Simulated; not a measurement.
# LuN: elastic constants, part 2 of 3

This session takes LuN and sets out to find the equilibrium cell, tighten the relaxation for response calculations and compute the elastic constants.

DFT PBEsol, scalar-relativistic, plane waves, PAW. Earlier steps stand in the parts before.

## (3) Relaxing cell and atoms

input.yaml reads:

```yaml
crystal:
  lattice:
    - [0.0, 2.383, 2.383]
    - [2.383, 0.0, 2.383]
    - [2.383, 2.383, 0.0]
  atoms:
    - { symbol: Lu, position: [0.0, 0.0, 0.0] }
    - { symbol: "N", position: [0.5, 0.5, 0.5] }
basis:
  ecutwfc: 420
kpoints:
  mp_grid: { grid: [16, 16, 16] }
hamiltonian:
  xc: pbesol
scf:
  occupations: { method: gaussian, width: 0.1 }
output:
  forces: true
  stress: true
  eigenvalues: true
  write_density: true
  write_potential: true
  elf: true
  volumetric_format: npy
relax:
  adjacent_minimum: "off"
  f_tol: 0.005
  max_steps: 80
  cell: { stress_tol: 0.05 }
```

Started as:

```bash
> dft run input.yaml --threads 1 --pin off --max-ram 2560MiB --backend cpu --events-out ev --progress --plain --runs-dir out
```

The program printed:

```text
Warning: RAYON_NUM_THREADS=1 ignored (pool sized by the plan → 1); use --threads N
Engine: dft, aarch64-unknown-linux-gnu
Pseudopotentials: kind: paw
Pseudopotential: Lu, paw, valence charge 25, recommended cutoff 420 eV (normal), Lu.paw
Pseudopotential: N, paw, valence charge 5, recommended cutoff 420 eV (normal), N.paw
Functional definition: PBEsol
  exchange = pbesol_x
  correlation = pbesol_c
Crystal: 2 atoms, lattice volume = 27.065 Å³
Basis set: ecut = 420 eV, 531 PW (Γ), exchange–correlation on 48×48×48 points (8 copies of the dense FFT grid, shifted against one another)
Bands: 19, of which v1, the nominal top of the filled ones, is band 15 counted from 1 (14 counted from 0)
Symmetry: 48 space group operations
Space group: Fm-3m (ITA 225), of the structure as read, at distance tolerance 3.0e-5 Å
k-points: 145 of 4096
Non-local potential: Lu, projectors of the file, l = 0: 3, l = 1: 2, l = 2: 2, l = 3: 3
Non-local potential: N, projectors of the file, l = 0: 2, l = 1: 2, l = 2: 1
PAW form: soft (Blöchl's): semilocal exchange-correlation on the pseudo side does not see the compensation charge
PAW frozen core: Lu, regenerated for the run's functional, and the local potential with it (the file was generated under x = pbe(κ = 0.804, μ = 0.2195149727645171), c = pbe(β = 0.06672455060314922))
PAW frozen core: N, regenerated for the run's functional, and the local potential with it (the file was generated under x = pbe(κ = 0.804, μ = 0.2195149727645171), c = pbe(β = 0.06672455060314922))
PAW one-centre angular grid: Lu, 590 points (default); XC on 64 Gauss nodes
PAW one-centre angular grid: N, 110 points (default); XC on 64 Gauss nodes
Initial density: superposition of atomic densities (neutral atoms: chi_scale 0, normalization atom), corrected by the library's trained network
Initial wavefunctions: pseudopotential atomic-orbital guess
Functional: x = pbesol(κ = 0.804, μ = 0.12345679012345678), c = pbesol(β = 0.046)
SCF iter   1: F=—  HF=-14993.819690 eV  |F-HF|=—  |Δ(HF+E_count)|=         —  Δρ=1.43e-2  dr2=6.22e-2  ethr=1.77e-3  ⟨swp⟩=5.1  Hψ=15707  notcnv=0
preconditioner: auto → none  [insulator: Δε(μ)=0.103 eV  Ē_g=14.293 eV  σ=0.100 eV  W_gap=0.50  n_scr=14 (ndim 8)  ℏωp=37.8 eV  f_vac=0.000  D(μ)=0.07/eV (n_scr^D=0)  ε∞_Penn≈8.0]
SCF iter   2: F=—  HF=-14993.803553 eV  |F-HF|=—  |Δ(HF+E_count)|=   1.61e-2  Δρ=2.38e-3  dr2=1.61e-3  ethr=2.07e-4  ⟨swp⟩=2.3  Hψ=6405  notcnv=0
SCF iter   3: F=—  HF=-14993.803381 eV  |F-HF|=—  |Δ(HF+E_count)|=   1.72e-4  Δρ=7.09e-4  dr2=7.27e-5  ethr=5.37e-6  ⟨swp⟩=2.1  Hψ=4567  notcnv=0
SCF iter   4: F=—  HF=-14993.803354 eV  |F-HF|=—  |Δ(HF+E_count)|=   2.69e-5  Δρ=3.67e-4  dr2=1.22e-5  ethr=2.42e-7  ⟨swp⟩=3.3  Hψ=6614  notcnv=0
SCF iter   5: F=—  HF=-14993.803353 eV  |F-HF|=—  |Δ(HF+E_count)|=   1.19e-6  Δρ=1.31e-4  dr2=2.40e-6  ethr=4.07e-8  ⟨swp⟩=2.6  Hψ=5535  notcnv=0
SCF iter   6: F=—  HF=-14993.803353 eV  |F-HF|=—  |Δ(HF+E_count)|=   1.53e-7  Δρ=3.02e-5  dr2=1.71e-7  ethr=7.99e-9  ⟨swp⟩=1.4  Hψ=3214  notcnv=0
SCF iter   7: F=-14993.803353 eV  HF=-14993.803353 eV  |F-HF|=2.32e-9  |Δ(HF+E_count)|=   1.57e-8  Δρ=4.22e-6  dr2=1.61e-9  ethr=3.33e-10  ⟨swp⟩=13.4  Hψ=28226  notcnv=0
SCF 1 converged in 7 iterations: F = -14993.803353 eV  dr2 = 1.61e-9
  Residual-converged pass: ⟨swp⟩=1.0  Hψ=3338  notcnv=0  max |occ|·‖R‖ = 7.0e-9 eV (tolerance 1.0e-8 eV)  dr2=1.61e-9  dr2_onsite=4.67e-9  max |Δocc| = 4.1e-11
relax step   1: F+E_penalty+E_count = -14993.80335289 eV  Δ(F+E_penalty+E_count) = +0.000e0 eV  max|allowed force component| = 2.814e-29 eV/Å  Δτ_max = 0.0000 Å  P = -6.903 GPa  Ω = 27.065 Å³  (7 SCF iters, dr2 threshold 1.00e-7 eV, accepted)
Crystal: 2 atoms, lattice volume = 25.299 Å³
Initial density: handed on by an earlier stage of this run
Initial wavefunctions: those handed on with the density
iter 1 solved again at ethr=4.34e-5 eV; its pass at ethr=3.10e-3 eV (dr2=1.30e-2 eV) is discarded
SCF iter   1: F=—  HF=-14993.823462 eV  |F-HF|=—  |Δ(HF+E_count)|=         —  Δρ=8.05e-3  dr2=1.30e-2  ethr=4.34e-5  ⟨swp⟩=2.0  Hψ=20709  notcnv=0
preconditioner: auto → none  [insulator: Δε(μ)=0.104 eV  Ē_g=14.504 eV  σ=0.100 eV  W_gap=0.50  n_scr=14 (ndim 8)  ℏωp=39.1 eV  f_vac=0.000  D(μ)=0.07/eV (n_scr^D=0)  ε∞_Penn≈8.3]
SCF iter   2: F=—  HF=-14993.820321 eV  |F-HF|=—  |Δ(HF+E_count)|=   3.14e-3  Δρ=1.59e-3  dr2=5.65e-4  ethr=4.33e-5  ⟨swp⟩=3.3  Hψ=6445  notcnv=0
SCF iter   3: F=—  HF=-14993.819951 eV  |F-HF|=—  |Δ(HF+E_count)|=   3.70e-4  Δρ=1.24e-3  dr2=1.90e-4  ethr=1.88e-6  ⟨swp⟩=3.4  Hψ=7306  notcnv=0
SCF iter   4: F=—  HF=-14993.819874 eV  |F-HF|=—  |Δ(HF+E_count)|=   7.72e-5  Δρ=2.46e-4  dr2=8.52e-6  ethr=6.32e-7  ⟨swp⟩=2.2  Hψ=5533  notcnv=0
SCF iter   5: F=—  HF=-14993.819876 eV  |F-HF|=—  |Δ(HF+E_count)|=   1.47e-6  Δρ=4.52e-5  dr2=1.53e-7  ethr=2.84e-8  ⟨swp⟩=2.9  Hψ=5103  notcnv=0
SCF iter   6: F=-14993.819876 eV  HF=-14993.819876 eV  |F-HF|=2.61e-8  |Δ(HF+E_count)|=   1.33e-7  Δρ=1.34e-5  dr2=3.25e-8  ethr=5.11e-10  ⟨swp⟩=14.6  Hψ=32645  notcnv=0
SCF 2 converged in 6 iterations: F = -14993.819876 eV  dr2 = 3.25e-8
relax step   2: F+E_penalty+E_count = -14993.81987577 eV  Δ(F+E_penalty+E_count) = -1.652e-2 eV  max|allowed force component| = 4.930e-30 eV/Å  Δτ_max = 0.0000 Å  P = +5.366 GPa  Ω = 25.299 Å³  energy of the carried Pulay correction = +4.311e-3 eV  (6 SCF iters, dr2 threshold 2.00e-7 eV, accepted)
Crystal: 2 atoms, lattice volume = 26.042 Å³
iter 1 solved again at ethr=8.84e-6 eV; its pass at ethr=3.10e-3 eV (dr2=2.65e-3 eV) is discarded
SCF iter   1: F=—  HF=-14993.830250 eV  |F-HF|=—  |Δ(HF+E_count)|=         —  Δρ=3.67e-3  dr2=2.85e-3  ethr=8.84e-6  ⟨swp⟩=2.2  Hψ=19711  notcnv=0
preconditioner: auto → none  [insulator: Δε(μ)=0.128 eV  Ē_g=14.487 eV  σ=0.100 eV  W_gap=0.57  n_scr=14 (ndim 8)  ℏωp=38.5 eV  f_vac=0.000  D(μ)=0.07/eV (n_scr^D=0)  ε∞_Penn≈8.1]
SCF iter   2: F=—  HF=-14993.829587 eV  |F-HF|=—  |Δ(HF+E_count)|=   6.63e-4  Δρ=6.82e-4  dr2=1.18e-4  ethr=8.84e-6  ⟨swp⟩=2.9  Hψ=6263  notcnv=0
SCF iter   3: F=—  HF=-14993.829496 eV  |F-HF|=—  |Δ(HF+E_count)|=   9.09e-5  Δρ=5.67e-4  dr2=4.23e-5  ethr=3.94e-7  ⟨swp⟩=3.2  Hψ=6220  notcnv=0
SCF iter   4: F=—  HF=-14993.829482 eV  |F-HF|=—  |Δ(HF+E_count)|=   1.44e-5  Δρ=2.08e-4  dr2=7.44e-6  ethr=1.41e-7  ⟨swp⟩=2.2  Hψ=4905  notcnv=0
SCF iter   5: F=—  HF=-14993.829481 eV  |F-HF|=—  |Δ(HF+E_count)|=   1.28e-6  Δρ=2.51e-5  dr2=9.13e-8  ethr=2.48e-8  ⟨swp⟩=2.4  Hψ=4984  notcnv=0
SCF iter   6: F=-14993.829481 eV  HF=-14993.829481 eV  |F-HF|=2.45e-8  |Δ(HF+E_count)|=   3.78e-8  Δρ=1.27e-5  dr2=3.31e-8  ethr=3.04e-10  ⟨swp⟩=14.1  Hψ=32050  notcnv=0
SCF 3 converged in 6 iterations: F = -14993.829481 eV  dr2 = 3.31e-8
relax step   3: F+E_penalty+E_count = -14993.82948054 eV  Δ(F+E_penalty+E_count) = -9.605e-3 eV  max|allowed force component| = 4.043e-30 eV/Å  Δτ_max = 0.0000 Å  P = -0.297 GPa  Ω = 26.042 Å³  energy of the carried Pulay correction = +2.462e-3 eV  (6 SCF iters, dr2 threshold 2.00e-7 eV, accepted)
[... 13 lines left out ...]
relax step   4: F+E_penalty+E_count = -14993.82961763 eV  Δ(F+E_penalty+E_count) = -1.371e-4 eV  max|allowed force component| = 6.640e-30 eV/Å  Δτ_max = 0.0000 Å  P = -0.012 GPa  Ω = 26.002 Å³  energy of the carried Pulay correction = +2.560e-3 eV  (6 SCF iters, dr2 threshold 2.00e-7 eV, accepted)
[... 10 lines left out ...]
relax step   5: F+E_penalty+E_count = -14993.82736399 eV  Δ(F+E_penalty+E_count) = +2.254e-3 eV  max|allowed force component| = 4.207e-30 eV/Å  Δτ_max = 0.0000 Å  P = -0.111 GPa  Ω = 26.002 Å³  stress off target by 1.11e-1 GPa  SCF on the basis re-selected at this cell (its energy is not comparable with the rows above)  (6 SCF iters)
[... 14 lines left out ...]
relax step   6: F+E_penalty+E_count = -14993.82741023 eV  Δ(F+E_penalty+E_count) = -4.623e-5 eV  max|allowed force component| = 5.489e-30 eV/Å  Δτ_max = 0.0000 Å  P = +0.000 GPa  Ω = 25.987 Å³  energy of the carried Pulay correction = +4.090e-5 eV  (6 SCF iters, accepted)
iter 1 solved again at ethr=1.17e-8 eV; its pass at ethr=3.10e-3 eV (dr2=3.51e-6 eV) is discarded
SCF iter   1: F=—  HF=-14993.827410 eV  |F-HF|=—  |Δ(HF+E_count)|=         —  Δρ=4.64e-7  dr2=2.97e-11  ethr=1.17e-8  ⟨swp⟩=6.0  Hψ=30030  notcnv=0
eigensolver tolerance schedule: the retry pair's looser diagonalisation over-reported the residual by 118057.98 of it (diagonalisation noise at 0.80 of the residual, at the tolerance the schedule requests for it); recorded, not acted on — ethr = c·dr2/N_el stays at c = 1.0e-1
preconditioner: auto → none  [insulator: Δε(μ)=0.127 eV  Ē_g=14.465 eV  σ=0.100 eV  W_gap=0.57  n_scr=14 (ndim 8)  ℏωp=38.5 eV  f_vac=0.000  D(μ)=0.07/eV (n_scr^D=0)  ε∞_Penn≈8.1]
SCF iter   2: F=—  HF=-14993.827410 eV  |F-HF|=—  |Δ(HF+E_count)|=   2.05e-7  Δρ=2.92e-7  dr2=1.82e-11  ethr=1.00e-12  ⟨swp⟩=4.7  Hψ=9497  notcnv=0
iter 3 did not close the SCF: its close was put off for the readings that it lacked (scf_convergence_deferred on its scf_iter line)
SCF iter   3: F=-14993.827410 eV  HF=-14993.827410 eV  |F-HF|=5.46e-12  |Δ(HF+E_count)|=  1.82e-12  Δρ=1.78e-7  dr2=5.11e-12  ethr=1.00e-12  ⟨swp⟩=1.0  Hψ=2756  notcnv=0
iter 4 did not close the SCF: its close was put off for the readings that it lacked (scf_convergence_deferred on its scf_iter line)
SCF iter   4: F=-14993.827410 eV  HF=-14993.827410 eV  |F-HF|=1.82e-12  |Δ(HF+E_count)|=    0.00e0  Δρ=1.08e-7  dr2=1.36e-12  ethr=1.00e-12  ⟨swp⟩=1.0  Hψ=2760  notcnv=0
iter 5 did not close the SCF: its close was put off for the readings that it lacked (scf_convergence_deferred on its scf_iter line)
SCF iter   5: F=-14993.827410 eV  HF=-14993.827410 eV  |F-HF|=0.00e0  |Δ(HF+E_count)|=  5.46e-12  Δρ=9.78e-8  dr2=1.02e-12  ethr=1.00e-12  ⟨swp⟩=1.1  Hψ=2794  notcnv=0
iter 6 did not close the SCF: its close was put off for the readings that it lacked (scf_convergence_deferred on its scf_iter line)
SCF iter   6: F=-14993.827410 eV  HF=-14993.827410 eV  |F-HF|=0.00e0  |Δ(HF+E_count)|=  1.82e-12  Δρ=9.47e-8  dr2=1.58e-12  ethr=1.00e-12  ⟨swp⟩=1.1  Hψ=2786  notcnv=0  recentre
SCF iter   7: F=-14993.827410 eV  HF=-14993.827410 eV  |F-HF|=1.82e-12  |Δ(HF+E_count)|=  1.82e-12  Δρ=8.80e-8  dr2=1.24e-12  ethr=1.00e-12  ⟨swp⟩=6.2  Hψ=16152  notcnv=0
SCF 7 converged in 7 iterations: F = -14993.827410 eV  dr2 = 1.24e-12
relax step   7: F+E_penalty+E_count = -14993.82741023 eV  Δ(F+E_penalty+E_count) = -5.457e-12 eV  max|allowed force component| = 6.705e-30 eV/Å  Δτ_max = 0.0000 Å  P = -0.001 GPa  Ω = 25.987 Å³  stress off target by 8.12e-4 GPa  SCF on the basis re-selected at this cell (its energy is not comparable with the rows above)  (7 SCF iters)
basis re-selected at this cell: Δ(F+E_penalty+E_count) = -5.457e-12 eV, ΔP = -0.001 GPa vs the last step (what re-selecting the basis moved, of the pressure what is left beyond the Pulay correction that the steps carried, after the strain that the cell walked since its last selection, with what the two solves' SCF thresholds leave and, on support functions, any second-order correction that the steps lacked; it is no measure of the basis error at this ecutwfc). This SCF's stress stands 8.12e-4 GPa from its target on what of the cell is left free (relax.cell.stress_tol is 5.00e-2 GPa) and its largest allowed force component is 6.71e-30 eV/Å (relax.f_tol is 5.00e-3 eV/Å): within both
SCF converged after 7 iterations
Free energy (F): -14993.827410 eV
Harris-Foulkes:  -14993.827410 eV  (|F-HF|=1.82e-12)
Internal energy: -14993.827084 eV  (E = F + TS)
E sigma→0 (E₀):  -14993.827247 eV
Entropy (-TS):   -0.000326 eV (-0.163 meV/atom)
Fermi energy:    17.243531 eV
--- Per-component energies (eV) ---
  E_band       = 172.475649
  E_kinetic    = 554.680849
  E_local      = -6075.702062  (includes V_loc(G=0)·N_el)
  E_nonlocal   = 625.066385
  E_hartree    = 2537.886051
  E_xc         = -279.245207
  E_vxc        = -337.822572  (∫ρ·V_xc dr)
  E_paw        = -7377.125725  (= ΣΔE_a)
  E_vpaw       = 330.480899  (= ΣTr[D̂ρ^β])
  E_aug_tail   = 0.000128  (compensation charges beyond the density's cutoff)
  E_ewald      = -4980.607770
  E_core_change = 1.220266  (= ΣΔE_core)
  E_smearing   = -0.000326  (= −TS)
  E_closure    = -0.000000  (closes the sum)
  Σ components = -14993.827410   (vs F -14993.827410, Δ=0.00e0)
--- Forces (eV/Å), atoms counted from 1 ---
  atom   1  Lu    -0.00000000     0.00000000    -0.00000000
  atom   2  N      0.00000000    -0.00000000    -0.00000000
  max |Σ_I F_I| component: 9.73e-30 eV/Å
--- Stress (GPa, compression-positive) ---
       -0.000812      -0.000000      -0.000000
       -0.000000      -0.000812      -0.000000
        0.000000      -0.000000      -0.000812
  P = ⅓ Tr σ = -0.0008 GPa (-0.008 kbar)
--- Band table (eV; the first three rows and the last of 145) ---
  k-point 0: bands = ["-37.1454", "-7.5879", "-7.5879", "-7.5879", "3.1235", "13.7467", "13.7467", "13.7467", "13.9735", "14.1718", "14.1718", "14.1718", "17.3421", "17.3421", "17.3421", "20.4263", "20.4263", "20.4263", "20.9093"]
  k-point 1: bands = ["-37.1433", "-7.6298", "-7.5911", "-7.5911", "3.2043", "13.7261", "13.7502", "13.7502", "13.9762", "14.1664", "14.1664", "14.1720", "17.0037", "17.1658", "17.1658", "20.4752", "20.5493", "20.5493", "21.2160"]
  k-point 2: bands = ["-37.1372", "-7.7466", "-7.6001", "-7.6001", "3.4350", "13.6577", "13.7613", "13.7613", "13.9838", "14.1516", "14.1516", "14.1725", "16.2613", "16.7330", "16.7330", "20.5557", "20.8875", "20.8875", "21.9703"]
  k-point 144: bands = ["-37.0703", "-8.1353", "-8.1353", "-7.9399", "4.5675", "13.5590", "13.9873", "13.9873", "14.0993", "14.0993", "14.1236", "14.1608", "14.8469", "14.9863", "14.9863", "21.5065", "21.5065", "25.7191", "26.3202"]
--- Relaxed structure (5 steps of the walk, 5 accepted, 2 SCFs on fresh bases) ---
  F+E_penalty+E_count = -14993.82741023 eV   max|allowed force component| = 6.705e-30 eV/Å   (the final SCF, on the basis selected at the relaxed cell)
  cell:  # Å, volume = 25.9865 Å³
    - [1.5286139135488856e-34, 2.350927660155032, 2.350927660155032]
    - [2.350927660155032, 6.1144441357945e-34, 2.350927660155032]
    - [2.350927660155032, 2.350927660155032, -5.095372032895593e-35]
  atoms:
    - { symbol: Lu, position: [3.771579132944835e-34, -7.004361246897389e-34, -7.004361246897369e-34] }
    - { symbol: N, position: [0.5, 0.5, 0.5] }
```

Run time: 33 s. Hardware: 1 thread of an Arm CPU, shared host; peak memory 0.37 GiB.

The steps of the relaxation:

```csv
step,energy from step 1 (eV/cell),largest force component (eV/Å),pressure (GPa),volume (Å³)
1,0.0000,0.0000,-6.90,27.06
2,-0.0165,0.0000,5.37,25.30
3,-0.0261,0.0000,-0.30,26.04
4,-0.0263,0.0000,-0.01,26.00
5,-0.0240,0.0000,-0.11,26.00
6,-0.0241,0.0000,0.00,25.99
7,-0.0241,0.0000,0.00,25.99
```

Step 1 is the start. Steps 5, 7 each repeat the geometry before them on a plane-wave basis chosen anew, so the energy can jump there without any move.

Lengths and angles in the start's conventional setting:

|  | before | after | change |
| --- | --- | --- | --- |
| a (Å) | 4.766 | 4.702 | -1.3 % |
| b (Å) | 4.766 | 4.702 | -1.3 % |
| c (Å) | 4.766 | 4.702 | -1.3 % |
| volume (Å³/atom) | 13.53 | 12.99 | -4.0 % |
| shortest distance (Å) | 2.383 | 2.351 | -1.3 % |
| space group (0.01 Å) | Fm-3m | Fm-3m | same |

Forces and stress were held to the start's 48 operations: a distortion of lower symmetry was not tested.

The maps below are laid out on this run's own conventional cell (a, b, c = 4.702, 4.702, 4.702 Å).

Density in a lattice plane of the grid's cell (edges 4.70 and 4.70 Å, at 0.000 of the third edge), which holds Lu and N.

Values in e/Å³, 12 rows by 12 columns:
```
19.27  8.61  1.22  0.32  0.62  1.88  2.93  1.87  0.62  0.32  1.21  8.62
 2.22  1.22  0.33  0.18  0.30  0.62  0.86  0.62  0.30  0.18  0.33  1.21
 0.42  0.32  0.18  0.13  0.18  0.32  0.42  0.32  0.18  0.13  0.18  0.32
 0.86  0.62  0.30  0.18  0.33  1.22  2.22  1.21  0.33  0.18  0.30  0.62
 2.93  1.88  0.62  0.32  1.22  8.61 19.27  8.62  1.21  0.32  0.62  1.87
 3.55  2.93  0.86  0.42  2.22 19.27 47.38 19.27  2.22  0.42  0.86  2.93
 2.93  1.87  0.62  0.32  1.21  8.62 19.27  8.61  1.22  0.32  0.62  1.88
 0.86  0.62  0.30  0.18  0.33  1.21  2.22  1.22  0.33  0.18  0.30  0.62
 0.42  0.32  0.18  0.13  0.18  0.32  0.42  0.32  0.18  0.13  0.18  0.32
 2.22  1.21  0.33  0.18  0.30  0.62  0.86  0.62  0.30  0.18  0.33  1.22
19.27  8.62  1.21  0.32  0.62  1.87  2.93  1.88  0.62  0.32  1.22  8.61
47.38 19.27  2.22  0.42  0.86  2.93  3.55  2.93  0.86  0.42  2.22 19.27
```
Columns run along the first of these edges and rows up along the second, over one cell in 12 and 12 even steps from the bottom left corner. Atoms in the plane (fractional): Lu at (0.00, 0.00), Lu at (0.50, 0.50), N at (0.00, 0.50), N at (0.50, 1.00).

ELF in the same plane.

Ten even steps from ' ' (0.06) to '@' (0.87):
```
@@@@@@@@**::..==%%@@##==::==%%@@%%==..::**@@@@@@
@@@@@@##==..  ==%%@@@@%%##%%@@@@%%==  ..==##@@@@
%%%%**==..    --**%%%%%%%%%%%%%%**--    ..==**%%
----::..      ::--==++++++++++==--::      ..::--
....                  ......                  ..
++++++==--::      ..::------::..      ::--==++++
%%%%%%%%**--    ..==**%%%%%%**==..    --**%%%%%%
##%%@@@@%%==  ..==##@@@@@@@@@@##==..  ==%%@@@@%%
::==##@@%%==..::**@@@@@@@@@@@@@@**::..==%%@@%%==
  ..**@@%%==..::##@@@@@@%%@@@@@@##::..==%%@@**..
::==%%@@%%==..::**@@@@@@@@@@@@@@**::..==%%@@##==
##%%@@@@%%==  ..==##@@@@@@@@@@##==..  ==%%@@@@%%
%%%%%%%%**--    ..==**%%%%%%**==..    --**%%%%%%
++++++==--::      ..::------::..      ::--==++++
....                  ......                  ..
----::..      ::--==++++++++++==--::      ..::--
%%%%**==..    --**%%%%%%%%%%%%%%**--    ..==**%%
@@@@@@##==..  ==%%@@@@%%##%%@@@@%%==  ..==##@@@@
@@@@@@@@**::..==%%@@%%==::==##@@%%==..::**@@@@@@
%%@@@@@@##::..==%%@@**..  ..**@@%%==..::##@@@@@@
```
Columns run along the first of these edges and rows up along the second, over one cell in 24 and 20 even steps from the bottom left corner. Atoms in the plane (fractional): Lu at (0.00, 0.00), Lu at (0.50, 0.50), N at (0.00, 0.50), N at (0.50, 1.00).

Both are smooth fields of the valence electrons: close to the nuclei they are not physical.

Outside the cores ELF peaks at 0.83 in the shell around N, 0.7 Å from N.

## (4) Relaxing to 0.001 eV/Å, with the smearing for a metal

Response functions are second derivatives at a minimum, so forces and stress are first brought close to zero on the mesh and occupations that the response runs use.

input.yaml reads:

```yaml
crystal:
  lattice:
    - [0.0, 2.3509276602, 2.3509276602]
    - [2.3509276602, 0.0, 2.3509276602]
    - [2.3509276602, 2.3509276602, 0.0]
  atoms:
    - { symbol: Lu, position: [0.0, 0.0, 0.0] }
    - { symbol: "N", position: [0.5, 0.5, 0.5] }
basis:
  ecutwfc: 420
kpoints:
  mp_grid: { grid: [16, 16, 16] }
hamiltonian:
  xc: pbesol
scf:
  occupations: { method: fermi_dirac, width: 0.15 }
output:
  forces: true
  stress: true
  eigenvalues: true
relax:
  adjacent_minimum: "off"
  f_tol: 0.001
  max_steps: 60
  cell: { stress_tol: 0.01 }
```

Started as:

```bash
> dft run input.yaml --threads 1 --pin off --max-ram 2560MiB --backend cpu --events-out ev --progress --plain --runs-dir out
```

The program printed, shortened:

```text
Warning: RAYON_NUM_THREADS=1 ignored (pool sized by the plan → 1); use --threads N
[...]
[... 4 set-up lines as earlier in the session ...]
[...]
Crystal: 2 atoms, lattice volume = 25.987 Å³
[...]
  F+E_penalty+E_count = -14993.83060702 eV   max|allowed force component| = 7.165e-30 eV/Å   (the final SCF, on the basis selected at the relaxed cell)
  cell:  # Å, volume = 25.9752 Å³
    - [1.9362413725003242e-33, 2.3505874465908705, 2.3505874465908705]
    - [2.3505874465908705, 1.0190744065791202e-34, 2.3505874465908705]
    - [2.3505874465908705, 2.3505874465908705, 1.7105694144590052e-49]
  atoms:
    - { symbol: Lu, position: [6.45850102899005e-39, -6.041823543842975e-39, -7.29185600046051e-39] }
    - { symbol: N, position: [0.5, 0.5, 0.5] }
```

Run time: 18 s. Hardware: 1 thread of an Arm CPU, shared host; peak memory 0.36 GiB.

Step by step:

| step | energy from step 1 (eV/cell) | largest force component (eV/Å) | pressure (GPa) | volume (Å³) |
| --- | --- | --- | --- | --- |
| 1 | 0.0000 | 0.0000 | -0.08 | 25.99 |
| 2 | 0.0000 | 0.0000 | 0.04 | 25.97 |
| 3 | 0.0000 | 0.0000 | 0.00 | 25.98 |
| 4 | 0.0000 | 0.0000 | 0.00 | 25.98 |

Step 1 is the start. Step 4 repeats the geometry before it on a plane-wave basis chosen anew for that cell, so its energy need not be comparable with the rows above.

Lengths and angles in the start's conventional setting:

|  | before | after | change |
| --- | --- | --- | --- |
| a (Å) | 4.702 | 4.701 | 0.0 % |
| b (Å) | 4.702 | 4.701 | 0.0 % |
| c (Å) | 4.702 | 4.701 | 0.0 % |
| volume (Å³/atom) | 12.99 | 12.99 | 0.0 % |
| shortest distance (Å) | 2.351 | 2.351 | 0.0 % |
| space group (0.01 Å) | Fm-3m | Fm-3m | same |

Forces and stress were held to the start's 48 operations: a distortion of lower symmetry was not tested.

(Part 2 of 3 ends here.)
